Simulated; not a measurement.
# AlAs (F-43m): notebook

Runs on AlAs. Level: rPW86-PBE+rVV10. Tasks: single point, equation of state.

Everything below comes from runs of the program. Logs are shortened: lines on timing, memory, paths and dates and some standing lists are left out, and cuts for length are marked.

## Step 1: Starting point

Symmetry: F-43m, No. 216, cubic system. The conventional cell has a = 5.661 Å, b = 5.661 Å, c = 5.661 Å, α = 90.00°, β = 90.00°, γ = 90.00°. As (site symmetry -43m) is surrounded by 4 Al at 2.45 Å. Al (site symmetry -43m) is surrounded by 4 As at 2.45 Å.

## Step 2: Single point, rPW86-PBE+rVV10, 21.31 Å³/atom (volume scaled by 0.94)

Input file input.yaml:

```yaml
crystal:
  lattice:
    - [0.0, 2.7726205221, 2.7726205221]
    - [2.7726205221, 0.0, 2.7726205221]
    - [2.7726205221, 2.7726205221, 0.0]
  atoms:
    - { symbol: As, position: [0.75, 0.75, 0.75] }
    - { symbol: Al, position: [0.0, 0.0, 0.0] }
hamiltonian:
  xc: { exchange: rpw86, correlation: pbe }
  pseudopotentials: { kind: paw }
  dispersion: rvv10
kpoints:
  mp_grid: { grid: [8, 8, 8] }
scf:
  occupations: { method: fermi_dirac, width: 0.05 }
output:
  forces: true
  stress: true
  eigenvalues: true
  write_density: true
  write_potential: true
  elf: true
  volumetric_format: npy
```

Potentials or basis: built-in PAW.

Launch:

```
> dft run input.yaml --threads 2 --pin off --max-ram 5120MiB --backend cpu --events-out ev --progress --plain --runs-dir out
```

Output:

```text
Warning: RAYON_NUM_THREADS=2 ignored (pool sized by the plan → 2); use --threads N
Engine: dft, x86_64-unknown-linux-gnu
Pseudopotentials: kind: paw
Pseudopotential: As, paw, valence charge 15, recommended cutoff 420 eV (normal), As.paw
Pseudopotential: Al, paw, valence charge 3, recommended cutoff 420 eV (normal), Al.paw
Functional definition: unnamed
  exchange = rpw86_x
  correlation = pbe_c + rvv10(6.3, 0.0093)
Crystal: 2 atoms, lattice volume = 42.629 Å³
Basis set: ecut = 420 eV, 869 PW (Γ), exchange–correlation on 60×60×60 points (8 copies of the dense FFT grid, shifted against one another)
Bands: 13, of which v1, the nominal top of the filled ones, is band 9 counted from 1 (8 counted from 0)
Symmetry: 24 space group operations
Space group: F-43m (ITA 216), of the structure as read, at distance tolerance 3.5e-5 Å
k-points: 29 of 512 (time reversal used)
Non-local potential: As, projectors of the file, l = 0: 2, l = 1: 2, l = 2: 3, l = 3: 1
Non-local potential: Al, projectors of the file, l = 0: 2, l = 1: 2, l = 2: 1
PAW form: soft (Blöchl's): semilocal exchange-correlation on the pseudo side does not see the compensation charge
rVV10 density: all electrons in the spheres
PAW frozen core: As, regenerated for the run's functional, and the local potential with it (the file was generated under x = pbe(κ = 0.804, μ = 0.2195149727645171), c = pbe(β = 0.06672455060314922))
PAW frozen core: Al, regenerated for the run's functional, and the local potential with it (the file was generated under x = pbe(κ = 0.804, μ = 0.2195149727645171), c = pbe(β = 0.06672455060314922))
PAW one-centre angular grid: As, 590 points (default); XC on 64 Gauss nodes
PAW one-centre angular grid: Al, 110 points (default); XC on 64 Gauss nodes
Initial density: superposition of atomic densities (neutral atoms: chi_scale 0, normalization atom), corrected by the library's trained network
Initial wavefunctions: pseudopotential atomic-orbital guess
Functional: x = rpw86, c = pbe(β = 0.06672455060314922) + rvv10(b = 6.3, C = 0.0093)
SCF iter   1: F=—  HF=-5433.534897 eV  |F-HF|=—  |Δ(HF+E_count)|=         —  Δρ=3.17e-3  dr2=4.03e-3  ethr=1.77e-3  ⟨swp⟩=5.3  Hψ=2260  notcnv=0
preconditioner: auto → none  [insulator: Δε(μ)=1.361 eV  Ē_g=10.254 eV  σ=0.050 eV  W_gap=1.00  n_scr=14 (ndim 8)  ℏωp=16.1 eV  f_vac=0.001  D(μ)=0.00/eV (n_scr^D=0)  ε∞_Penn≈3.5]
SCF iter   2: F=—  HF=-5433.530927 eV  |F-HF|=—  |Δ(HF+E_count)|=   3.97e-3  Δρ=1.56e-3  dr2=6.87e-4  ethr=2.24e-5  ⟨swp⟩=2.0  Hψ=984  notcnv=0
SCF iter   3: F=—  HF=-5433.530738 eV  |F-HF|=—  |Δ(HF+E_count)|=   1.89e-4  Δρ=6.21e-4  dr2=8.32e-5  ethr=3.82e-6  ⟨swp⟩=2.0  Hψ=491  notcnv=0
SCF iter   4: F=—  HF=-5433.530727 eV  |F-HF|=—  |Δ(HF+E_count)|=   1.09e-5  Δρ=8.17e-5  dr2=1.52e-6  ethr=4.62e-7  ⟨swp⟩=2.8  Hψ=645  notcnv=0
iter 5 did not close the SCF: its close was put off for the readings that it lacked (scf_convergence_deferred on its scf_iter line)
SCF iter   5: F=-5433.530728 eV  HF=-5433.530728 eV  |F-HF|=1.37e-8  |Δ(HF+E_count)|=   5.71e-7  Δρ=8.73e-6  dr2=1.87e-8  ethr=8.47e-9  ⟨swp⟩=2.0  Hψ=493  notcnv=0
SCF iter   6: F=-5433.530728 eV  HF=-5433.530728 eV  |F-HF|=2.63e-9  |Δ(HF+E_count)|=   1.72e-8  Δρ=2.97e-6  dr2=1.88e-9  ethr=1.04e-10  ⟨swp⟩=4.9  Hψ=1890  notcnv=0
SCF 1 converged in 6 iterations: F = -5433.530728 eV  dr2 = 1.88e-9
SCF converged after 6 iterations
Free energy (F): -5433.530728 eV
Harris-Foulkes:  -5433.530728 eV  (|F-HF|=2.63e-9)
Internal energy: -5433.530728 eV  (E = F + TS)
E sigma→0 (E₀):  -5433.530728 eV
Entropy (-TS):   -0.000000 eV (-0.000 meV/atom)
Fermi energy:    7.821890 eV
--- Per-component energies (eV) ---
  E_band       = -252.263482
  E_kinetic    = 129.263545
  E_local      = -2062.990994  (includes V_loc(G=0)·N_el)
  E_nonlocal   = -660.841288
  E_hartree    = 1112.586651
  E_xc         = -117.189116
  E_vxc        = -108.794460  (∫ρ·V_xc dr)
  E_paw        = -2346.879705  (= ΣΔE_a)
  E_vpaw       = 225.926706  (= ΣTr[D̂ρ^β])
  E_aug_tail   = 0.000005  (compensation charges beyond the density's cutoff)
  E_ewald      = -1486.685087
  E_core_change = -0.794739  (= ΣΔE_core)
  E_smearing   = -0.000000  (= −TS)
  E_closure    = 0.000000  (closes the sum)
  Σ components = -5433.530728   (vs F -5433.530728, Δ=0.00e0)
--- Forces (eV/Å), atoms counted from 1 ---
  atom   1  As     0.00000000    -0.00000000     0.00000000
  atom   2  Al    -0.00000000     0.00000000     0.00000000
  max |Σ_I F_I| component: 1.93e-16 eV/Å
--- Stress (GPa, compression-positive) ---
        9.061964      -0.000000      -0.000000
        0.000000       9.061964       0.000000
       -0.000000       0.000000       9.061964
  P = ⅓ Tr σ = 9.0620 GPa (90.620 kbar)
--- Band table (eV; the first three rows and the last of 29) ---
  k-point 0: bands = ["-27.0738", "-27.0738", "-27.0738", "-27.0622", "-27.0622", "-5.1252", "7.1298", "7.1298", "7.1298", "9.5850", "11.5655", "11.5655", "11.5655"]
  k-point 1: bands = ["-27.0738", "-27.0736", "-27.0736", "-27.0622", "-27.0622", "-4.9609", "5.6840", "6.9610", "6.9610", "10.2528", "11.8624", "11.8624", "12.0393"]
  k-point 2: bands = ["-27.0736", "-27.0732", "-27.0732", "-27.0621", "-27.0621", "-4.5029", "3.6264", "6.6290", "6.6290", "9.9682", "12.2008", "12.2008", "13.9252"]
  k-point 28: bands = ["-27.0734", "-27.0728", "-27.0712", "-27.0625", "-27.0615", "-2.9352", "1.8627", "3.7365", "4.1295", "11.5069", "13.0784", "13.0875", "13.2530"]
```

Run time: 0.93 s. Hardware: 2 threads of INTEL XEON PLATINUM 8581C at 2.30GHz (Emerald Rapids), shared host; peak memory 0.4 GiB.

What came out:

```yaml
Free_energy: -5433.5307 eV
Pressure: 9.1 GPa
Band_gap_on_the_k_mesh: 1.37 eV, indirect (least direct gap 2.46 eV)
```

Caveat: the PAW data sets come from PBE, with cores solved anew for the run's functional, which leaves a small shift of forces and pressure.

## Step 3: Single point, rPW86-PBE+rVV10, 21.77 Å³/atom (volume scaled by 0.96)

Edit input.yaml of step 2 so:

```diff
@@ -2,5 +2,5 @@
   lattice:
-    - [0.0, 2.7726205221, 2.7726205221]
-    - [2.7726205221, 0.0, 2.7726205221]
-    - [2.7726205221, 2.7726205221, 0.0]
+    - [0.0, 2.7921466621, 2.7921466621]
+    - [2.7921466621, 0.0, 2.7921466621]
+    - [2.7921466621, 2.7921466621, 0.0]
   atoms:
@@ -20,5 +20 @@
   eigenvalues: true
-  write_density: true
-  write_potential: true
-  elf: true
-  volumetric_format: npy
```

Potentials or basis: built-in PAW.

Launch:

```
> dft run input.yaml --threads 2 --pin off --max-ram 5120MiB --backend cpu --events-out ev --progress --plain --runs-dir out
```

Run time: 0.78 s. Hardware: 2 threads of INTEL XEON PLATINUM 8581C at 2.30GHz (Emerald Rapids), shared host; peak memory 0.39 GiB.

Results (log left out):

* Free energy: -5433.5761 eV
* Pressure: 7.0 GPa
* Band gap on the k mesh: 1.40 eV, indirect (least direct gap 2.28 eV)

Caveat: the PAW data sets come from PBE, with cores solved anew for the run's functional, which leaves a small shift of forces and pressure.

## Step 4: Single point, rPW86-PBE+rVV10, 22.22 Å³/atom (volume scaled by 0.98)

Edit input.yaml of step 3 so:

```diff
@@ -2,5 +2,5 @@
   lattice:
-    - [0.0, 2.7921466621, 2.7921466621]
-    - [2.7921466621, 0.0, 2.7921466621]
-    - [2.7921466621, 2.7921466621, 0.0]
+    - [0.0, 2.8114034545, 2.8114034545]
+    - [2.8114034545, 0.0, 2.8114034545]
+    - [2.8114034545, 2.8114034545, 0.0]
   atoms:
```

Launch:

```
> dft run input.yaml --threads 2 --pin off --max-ram 5120MiB --backend cpu --events-out ev --progress --plain --runs-dir out
```

Wall time 0.77 s (2 threads of INTEL XEON PLATINUM 8581C at 2.30GHz (Emerald Rapids), shared host); peak memory 0.39 GiB.

Results (log left out):

* Free energy: -5433.6104 eV
* Pressure: 5.1 GPa
* Band gap on the k mesh: 1.43 eV, indirect (least direct gap 2.10 eV)

Caveat: the PAW data sets come from PBE, with cores solved anew for the run's functional, which leaves a small shift of forces and pressure.

## Step 5: Single point, rPW86-PBE+rVV10, 22.67 Å³/atom

Edit input.yaml of step 4 so:

```diff
@@ -2,5 +2,5 @@
   lattice:
-    - [0.0, 2.8114034545, 2.8114034545]
-    - [2.8114034545, 0.0, 2.8114034545]
-    - [2.8114034545, 2.8114034545, 0.0]
+    - [0.0, 2.8304, 2.8304]
+    - [2.8304, 0.0, 2.8304]
+    - [2.8304, 2.8304, 0.0]
   atoms:
```

Launch:

```
> dft run input.yaml --threads 2 --pin off --max-ram 5120MiB --backend cpu --events-out ev --progress --plain --runs-dir out
```

Wall time 0.75 s (2 threads of INTEL XEON PLATINUM 8581C at 2.30GHz (Emerald Rapids), shared host); peak memory 0.39 GiB.

The run converged. Its results:

* Free energy: -5433.6346 eV
* Pressure: 3.5 GPa
* Band gap on the k mesh: 1.46 eV, indirect (least direct gap 1.94 eV)

Caveat: the PAW data sets come from PBE, with cores solved anew for the run's functional, which leaves a small shift of forces and pressure.

## Step 6: Single point, rPW86-PBE+rVV10, 23.13 Å³/atom (volume scaled by 1.02)

Edit input.yaml of step 5 so:

```diff
@@ -2,5 +2,5 @@
   lattice:
-    - [0.0, 2.8304, 2.8304]
-    - [2.8304, 0.0, 2.8304]
-    - [2.8304, 2.8304, 0.0]
+    - [0.0, 2.8491449171, 2.8491449171]
+    - [2.8491449171, 0.0, 2.8491449171]
+    - [2.8491449171, 2.8491449171, 0.0]
   atoms:
```

Potentials or basis: built-in PAW.

Launch:

```
> dft run input.yaml --threads 2 --pin off --max-ram 5120MiB --backend cpu --events-out ev --progress --plain --runs-dir out
```

Wall time 0.82 s (2 threads of INTEL XEON PLATINUM 8581C at 2.30GHz (Emerald Rapids), shared host); peak memory 0.4 GiB.

Results (log left out):

```
Free energy            : -5433.6498 eV
Pressure               : 1.9 GPa
Band gap on the k mesh : 1.49 eV, indirect (least direct gap 1.78 eV)
```

Caveat: the PAW data sets come from PBE, with cores solved anew for the run's functional, which leaves a small shift of forces and pressure.

## Step 7: Single point, rPW86-PBE+rVV10, 23.58 Å³/atom (volume scaled by 1.04)

Edit input.yaml of step 6 so:

```diff
@@ -2,5 +2,5 @@
   lattice:
-    - [0.0, 2.8491449171, 2.8491449171]
-    - [2.8491449171, 0.0, 2.8491449171]
-    - [2.8491449171, 2.8491449171, 0.0]
+    - [0.0, 2.8676463766, 2.8676463766]
+    - [2.8676463766, 0.0, 2.8676463766]
+    - [2.8676463766, 2.8676463766, 0.0]
   atoms:
@@ -20 +20,5 @@
   eigenvalues: true
+  write_density: true
+  write_potential: true
+  elf: true
+  volumetric_format: npy
```

Launch:

```
> dft run input.yaml --threads 2 --pin off --max-ram 5120MiB --backend cpu --events-out ev --progress --plain --runs-dir out
```

It took 0.95 s on 2 threads of INTEL XEON PLATINUM 8581C at 2.30GHz (Emerald Rapids), shared host; peak memory 0.41 GiB.

Results (log left out):

| Quantity | Value |
| --- | --- |
| Free energy | -5433.6569 eV |
| Pressure | 0.6 GPa |
| Band gap on the k mesh | 1.51 eV, indirect (least direct gap 1.62 eV) |

Caveat: the PAW data sets come from PBE, with cores solved anew for the run's functional, which leaves a small shift of forces and pressure.

## Step 8: Single point, rPW86-PBE+rVV10, 24.04 Å³/atom (volume scaled by 1.06)

Edit input.yaml of step 7 so:

```diff
@@ -2,5 +2,5 @@
   lattice:
-    - [0.0, 2.8676463766, 2.8676463766]
-    - [2.8676463766, 0.0, 2.8676463766]
-    - [2.8676463766, 2.8676463766, 0.0]
+    - [0.0, 2.8859121326, 2.8859121326]
+    - [2.8859121326, 0.0, 2.8859121326]
+    - [2.8859121326, 2.8859121326, 0.0]
   atoms:
@@ -20,5 +20 @@
   eigenvalues: true
-  write_density: true
-  write_potential: true
-  elf: true
-  volumetric_format: npy
```

Launch:

```
> dft run input.yaml --threads 2 --pin off --max-ram 5120MiB --backend cpu --events-out ev --progress --plain --runs-dir out
```

It took 0.83 s on 2 threads of INTEL XEON PLATINUM 8581C at 2.30GHz (Emerald Rapids), shared host; peak memory 0.4 GiB.

Results (log left out):

```yaml
Free_energy: -5433.6565 eV
Pressure: -0.7 GPa
Band_gap_on_the_k_mesh: 1.47 eV, direct
```

Caveat: the PAW data sets come from PBE, with cores solved anew for the run's functional, which leaves a small shift of forces and pressure.

## Step 9: Equation of state, rPW86-PBE+rVV10

Potentials or basis: built-in PAW.

This step only gathers the single runs of the series.

Results:

- Equilibrium volume: 23.78 Å³/atom
- Bulk modulus: 65 GPa
- Pressure derivative of the bulk modulus: 4.3

Energy against volume, from the lowest point:
```csv
volume (Å³/atom),energy (meV/atom)
21.314,63.07
21.768,40.39
22.221,23.26
22.675,11.12
23.128,3.52
23.582,0.00
24.035,0.18
```

Caveat: the potentials were made for another functional, which shifts forces and pressure.
